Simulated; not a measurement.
## SiO2: random displacements

Method: DFT PBE, scalar-relativistic, plane waves, PAW. The runs took a 420 eV cutoff, a Γ-centred 6×6×4 mesh and Gaussian smearing (0.05 eV). No spin polarisation. Energies are free energies at this smearing, counted from the undisturbed cell; pressure is positive in compression.

Zero of the scan (relaxed at this level; this form isn't the usual structure):

```
Si O
1.0
     5.10490    0.00000    0.00000
    -2.55245    4.42097    0.00000
     0.00000    0.00000    5.58469
Si O
3 6
Direct
  0.50000 0.00000 0.00000
  0.50000 0.50000 0.33333
  0.00000 0.50000 0.66667
  0.41593 0.20796 0.16667
  0.20796 0.41593 0.50000
  0.79204 0.20796 0.83333
  0.58407 0.79204 0.16667
  0.79204 0.58407 0.50000
  0.20796 0.79204 0.83333
```

After a displacement of all atoms with no net shift and a strain of the cell, the run gives ΔE = 44.6 meV/atom; stress (xx, yy, zz, yz, xz, xy; compression positive) (-2.37, 1.46, -0.37, -1.00, -1.77, -1.12) GPa; gap on the mesh 5.29 eV.

| atom | Fx (eV/Å) | Fy | Fz |
| --- | --- | --- | --- |
| Si1 | -2.312 | 2.458 | -1.180 |
| Si2 | 1.141 | -0.178 | 2.057 |
| Si3 | -3.472 | 1.168 | 0.464 |
| O4 | 0.308 | -0.512 | -0.499 |
| O5 | 2.394 | -0.234 | -2.213 |
| O6 | -0.010 | -0.279 | 0.000 |
| O7 | 1.125 | -1.429 | 1.257 |
| O8 | 0.607 | -0.666 | 0.357 |
| O9 | 0.219 | -0.329 | -0.243 |

Q: Which displacements (Å, in the unstrained cell) and strain were applied?

A:
| atom | ux | uy | uz |
| --- | --- | --- | --- |
| Si1 | 0.05 | -0.05 | 0.01 |
| Si2 | -0.04 | -0.01 | -0.05 |
| Si3 | 0.04 | -0.02 | -0.01 |
| O4 | -0.01 | 0.00 | -0.02 |
| O5 | -0.02 | -0.01 | 0.03 |
| O6 | 0.02 | 0.02 | 0.04 |
| O7 | -0.02 | 0.04 | 0.01 |
| O8 | -0.03 | 0.02 | -0.02 |
| O9 | 0.00 | 0.01 | 0.01 |
Strain (Voigt, engineering shear): (0.0087, -0.0088, 0.0056, -0.0021, 0.0030, -0.0159).

Cost: 1 run of about 0.3 core-minutes, on Intel Xeon (Ice Lake) (shared hosts).